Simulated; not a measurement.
# Checking a converged run of CrCuO2

We look at CrCuO2: a measured crystal structure (space group P6_3/mmc), with 8 atoms per cell. Source: COD entry 8104065; it may be a high-temperature, high-pressure or metastable form.

These are results of a development build ahead of 0.2.0, DFT, PBE, PAW, plane waves, scalar-relativistic, not measurements.

```yaml
crystal:
  lattice:
    - [2.97400019, 0.0, 0.0]
    - [-1.4870001, 2.57555972, 0.0]
    - [0.0, 0.0, 11.4]
  atoms:
    - { symbol: Cu, position: [0.33333333, 0.66666667, 0.25], spin: 1.0 }
    - { symbol: Cu, position: [0.66666667, 0.33333333, 0.75], spin: 1.0 }
    - { symbol: O, position: [0.33333333, 0.66666667, 0.0881] }
    - { symbol: O, position: [0.66666667, 0.33333333, 0.5881] }
    - { symbol: O, position: [0.33333333, 0.66666667, 0.4119] }
    - { symbol: O, position: [0.66666667, 0.33333333, 0.9119] }
    - { symbol: Cr, position: [0.0, 0.0, 0.0], spin: 3.0 }
    - { symbol: Cr, position: [0.0, 0.0, 0.5], spin: -3.0 }
magnetization:
  spin_polarized: true
hamiltonian:
  xc: pbe
  pseudopotentials: { kind: paw }
basis:
  ecutwfc: 420
kpoints:
  mp_grid: { grid: [7, 7, 2] }
scf:
  occupations: { method: gaussian, width: 0.02 }
  lower_state_search: "off"
output:
  forces: true
  stress: true
```

Time: 8.3 s on 2 threads of Arm Neoverse V1, with other jobs on the host, peak memory 0.47 GiB.

The end of the output:

```
SCF converged after 16 iterations
Magnetization: 0.0000 μB (45.0000 up, 45.0000 down)
Absolute magnetization: 6.0051 μB (∫|ρ↑−ρ↓|, with the PAW one-centre terms)
Spin contamination: 3.0289 ħ² per cell (⟨S²⟩ above its minimum at these occupations)
Per-site moments (μB) at R_I (Å): [(7.9611e-6, 0.7613), (7.9611e-6, 0.7613), (-0.0003, 0.7613), (0.0003, 0.7613), (0.0003, 0.7613), (-0.0003, 0.7613), (2.3939, 0.8205), (-2.3939, 0.8205)]
Free energy (F): -22277.009847 eV
Harris-Foulkes:  -22277.009847 eV  (|F-HF|=6.23e-9)
Internal energy: -22277.009847 eV  (E = F + TS)
E sigma→0 (E₀):  -22277.009847 eV
Fermi energy:    12.430309 eV
--- Forces (eV/Å), atoms counted from 1 ---
  atom   1  Cu    -0.00000000     0.00000000     0.00002472
  atom   2  Cu     0.00000000    -0.00000000    -0.00002472
  atom   3  O      0.00000000    -0.00000000    -0.04256009
  atom   4  O     -0.00000000     0.00000000    -0.04255819
  atom   5  O      0.00000000    -0.00000000     0.04255819
  atom   6  O     -0.00000000     0.00000000     0.04256009
  atom   7  Cr     0.00000000     0.00000000     0.00000000
  atom   8  Cr    -0.00000000     0.00000000     0.00000000
--- Stress (GPa, compression-positive) ---
        3.969333      -0.000000       0.000000
       -0.000000       3.969333      -0.000000
        0.000000      -0.000000       3.881425
  P = ⅓ Tr σ = 3.9400 GPa (39.400 kbar)
```

A semilocal functional without U tends to delocalise d and f electrons, and can give a metal where the real compound is an insulator. Gaps of semilocal functionals run low against measured ones.

Site moments are taken inside atomic spheres and don't add up to the total.

Task: Has the SCF ended in the lowest solution? If not, by how much is it too high?

Result: None of the other runs went lower. It is the lowest of 4 states reached by 14 converged runs, and the next lies 0.6 meV/atom higher (ferromagnetic, site moments Cu1 -0.01, Cu2 -0.01, Cr7 -2.40, Cr8 -2.40 μB, total -6.00 μB per cell, a gap of 1.20 eV on the k-mesh). That doesn't prove a ground state. States within about 5 meV/atom are too close for this mesh, smearing and search to settle their order. Only collinear orders within this cell were tried; the true ground state may need a larger cell. Sign patterns typed on Cu1 Cu2 Cr7 Cr8: ++++, ++--, +++-, +-+-, 00+0; other orders that fit weren't typed.
